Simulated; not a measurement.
Crystal: EuGe3Ir.

```xyz
5
Lattice="-2.2362 2.2362 5.0674 2.2362 -2.2362 5.0674 2.2362 2.2362 -5.0674" Properties=species:S:1:pos:R:3 pbc="T T T"
Ir    0.0000    0.0000    3.5240
Eu    0.0000    0.0000    0.0036
Ge    0.0000    0.0000    5.9226
Ge    0.0000    2.2362    2.4838
Ge    2.2362    0.0000    2.4838
```

The cell is a database's computed one.

* Program: an electronic-structure code
* Task: relaxation of cell and atoms
* Functional: LDA
* Potentials or basis: built-in PAW
* Cutoff: 420 eV (not typed: the program's choice for these potentials)
* k mesh: 8 × 8 × 8
* Occupations: fermi-dirac, width 0.05 eV
* Spin: collinear spin, ferromagnetic start
* Starting moments: [0.6, 7.0, 0.0, 0.0, 0.0] μB

At the start: volume 20.27 Å³/atom.

Where does the relaxation end?

It ends after 5 steps and the volume is 18.77 Å³/atom (-7.4 %); space group I4mm (No. 107, to 0.05 Å); moment 6.71 μB per cell.

Step by step:
```tsv
step	energy change (eV)	largest force (eV/Å)	volume (Å³)
1	0.0000	0.1636	101.36
2	-0.1546	0.0431	90.84
3	-0.1880	0.0233	94.28
4	-0.1889	0.0073	93.85
5	-0.1861	0.0074	93.85
```

Final structure:
```cif
data_structure
_symmetry_space_group_name_H-M 'P 1'
_symmetry_Int_Tables_number 1
_cell_length_a 5.8349
_cell_length_b 5.8349
_cell_length_c 5.8349
_cell_angle_alpha 136.220
_cell_angle_beta 136.220
_cell_angle_gamma 63.640
_cell_volume 93.85
loop_
_atom_site_label
_atom_site_type_symbol
_atom_site_fract_x
_atom_site_fract_y
_atom_site_fract_z
_atom_site_occupancy
Ir1 Ir 0.34865 0.34865 0.00000 1
Eu1 Eu 0.00280 0.00280 0.00000 1
Ge1 Ge 0.58595 0.58595 0.00000 1
Ge2 Ge 0.74260 0.24260 0.50000 1
Ge3 Ge 0.24260 0.74260 0.50000 1
```

Caveat: the plane-wave basis is chosen anew once the cell has moved, so the energies of steps on either side of that aren't comparable; without U or exact exchange the f levels are misplaced, which can close gaps and shift moments and volumes; the PAW data sets come from PBE, with cores solved anew for the run's functional, which leaves a small shift of forces and pressure.

The LDA cell relaxation behind this (5 atoms in its input) took 3.2 min of wall time on 2 threads of Intel Xeon Platinum 8375C (Ice Lake), with a peak memory of 0.78 GiB. The command was `dft run input.yaml --threads 2 --pin off --max-ram 5632MiB --backend cpu --events-out ev --progress --plain --runs-dir out`. The host was shared, and the program was a development build.
